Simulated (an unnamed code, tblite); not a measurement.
## A script for AgRhO$_{2}$ (GFN1-xTB)

These are simulated results from tblite 0.8.0, not measurements. The cell began as a database structure and was relaxed with r2SCAN in plane waves (unnamed code). It may be hypothetical. All runs are without spin polarisation.

The symmetry is P6_3/mmc (No. 194, hexagonal); conventional cell a = 3.074 Å, c = 12.458 Å, 12.75 Å³ an atom. Ag has 2 O at 2.10 Å; Rh has 6 O at 2.04 Å; O has 3 Rh at 2.04 Å and 1 Ag at 2.10 Å.

tblite solves periodic systems at the zone centre alone, so the script builds a cluster of 4×4×1 conventional cells (128 atoms), which folds in a coarse mesh of k points.

Input script:

```python
import json
from ase import Atoms
from ase.build import make_supercell
from ase.units import Bohr, GPa, Hartree
from tblite.interface import Calculator

atoms = Atoms(['Ag', 'Ag', 'Rh', 'Rh', 'O', 'O', 'O', 'O'],
              cell=[[3.07425911, 0.0, 0.0], [-1.53712955, 2.66238648, 0.0], [0.0, 0.0, 12.45801287]],
              scaled_positions=[[0.333333333, 0.666666667, 0.25], [0.666666667, 0.333333333, 0.75], [0.0, 0.0, 0.5], [0.0, 0.0, 0.0], [0.333333333, 0.666666667, 0.081127745], [0.333333333, 0.666666667, 0.418872255], [0.666666667, 0.333333333, 0.581127745], [0.666666667, 0.333333333, 0.918872255]],
              pbc=True)
cluster = make_supercell(atoms, [[4, 0, 0], [0, 4, 0], [0, 0, 1]])
calc = Calculator('GFN1-xTB', cluster.numbers, cluster.positions / Bohr, lattice=cluster.cell[:] / Bohr, periodic=cluster.pbc)
calc.set('temperature', 0.02 / Hartree)
calc.set('max-iter', 150)
res = calc.singlepoint()
levels = res.get('orbital-energies') * Hartree
nv = round(res.get('orbital-occupations').sum() / 2)
cells = len(cluster) // len(atoms)
out = {'energy_per_cell': res.get('energy') * Hartree / cells, 'homo': levels[nv - 1], 'lumo': levels[nv],
       'stress': (-res.get('virial') * Hartree / cluster.get_volume() / GPa).tolist(), 'charges': res.get('charges')[:len(atoms)].tolist(), 'electrons': 2 * nv / cells}
json.dump(out, open('results.json', 'w'))
for key, value in out.items():
    print(key, value)
```

Command: `python run.py`.

The log:

```
------------------------------------------------------------
  cycle        total energy    energy error   density error
------------------------------------------------------------
      1     -504.2611147807  -5.0352986E+02   1.2750990E+00
      2     -414.7437542230   8.9517361E+01   1.3521079E+00
      3     -551.9393020618  -1.3719555E+02   5.8367886E-01
      4     -553.9116633772  -1.9723613E+00   3.5378733E-01
      5     -553.4165470808   4.9511630E-01   2.0107318E-01
      6     -554.5166962059  -1.1001491E+00   5.0566263E-02
      7     -554.5638887172  -4.7192511E-02   1.0486030E-02
      8     -554.5676484906  -3.7597734E-03   9.2121530E-03
      9     -554.5797129800  -1.2064489E-02   3.0106927E-03
     10     -554.5802791855  -5.6620554E-04   2.2886565E-03
     11     -554.5803893277  -1.1014219E-04   1.3756730E-03
     12     -554.5804264903  -3.7162543E-05   6.1729179E-04
     13     -554.5804386561  -1.2165893E-05   2.8281352E-04
     14     -554.5804403404  -1.6842610E-06   2.5871029E-05
     15     -554.5804403276   1.2781811E-08   3.1503384E-05
     16     -554.5804403538  -2.6160933E-08   1.4672914E-05
------------------------------------------------------------

energy_per_cell -943.181402751909
homo -10.079330241360754
lumo -9.00309476905187
stress [[5.417180037991217, -3.098473330218826e-06, 4.078427946548827e-06], [-3.0984733303432822e-06, 5.417177067507296, 2.3840257020286316e-06], [4.07842794655193e-06, 2.384025701934015e-06, 6.0287558342858825]]
charges [0.4497790613860496, 0.4497768572968396, 0.5906660314643273, 0.5906681056191617, -0.5202191507749856, -0.5202229275071732, -0.5202252324033616, -0.5202225973763042]
electrons 64.0
```

The cycle table is in hartree for the whole cluster, and the lines after it are in eV (the energy for one cell). The printed stress is in GPa and positive in compression, and the pressure is its mean diagonal.

GFN1-xTB gives a gap of 1.08 eV. On the same cell, plane-wave PBE (unnamed code, 12×12×2 k points and the special points) gives a gap of 0.49 eV and r2SCAN a gap of 0.89 eV; on shared hosts these took about 14 and 30 core-seconds on the 8-atom cell. Semilocal gaps usually lie below measured ones. xTB was fitted to molecules, so gaps, charges and pressures of solids can be far off, and the gap also depends on the size of the cluster.

The same script was run on cells scaled at fixed shape and fractional coordinates:

```json
{"volume (Å³/atom)": "11.22", "energy (meV/atom)": "171.7", "pressure (GPa, positive in compression)": "33.44", "gap (eV)": "1.29"}
{"volume (Å³/atom)": "11.98", "energy (meV/atom)": "53.0", "pressure (GPa, positive in compression)": "17.22", "gap (eV)": "1.17"}
{"volume (Å³/atom)": "12.75", "energy (meV/atom)": "0.0", "pressure (GPa, positive in compression)": "5.62", "gap (eV)": "1.08"}
{"volume (Å³/atom)": "13.51", "energy (meV/atom)": "-5.8", "pressure (GPa, positive in compression)": "-2.74", "gap (eV)": "1.01"}
{"volume (Å³/atom)": "14.28", "energy (meV/atom)": "22.6", "pressure (GPa, positive in compression)": "-8.80", "gap (eV)": "0.94"}
```

A Birch-Murnaghan fit puts the minimum at 13.23 Å³/atom, 3.8 % above the given cell, with a bulk modulus of 138 GPa at fixed shape.

xTB was fitted mostly to molecules, and a small cluster samples few k points, so gaps, pressures and kinks along a curve can be far from a solid's.

Spin-orbit coupling is left out.
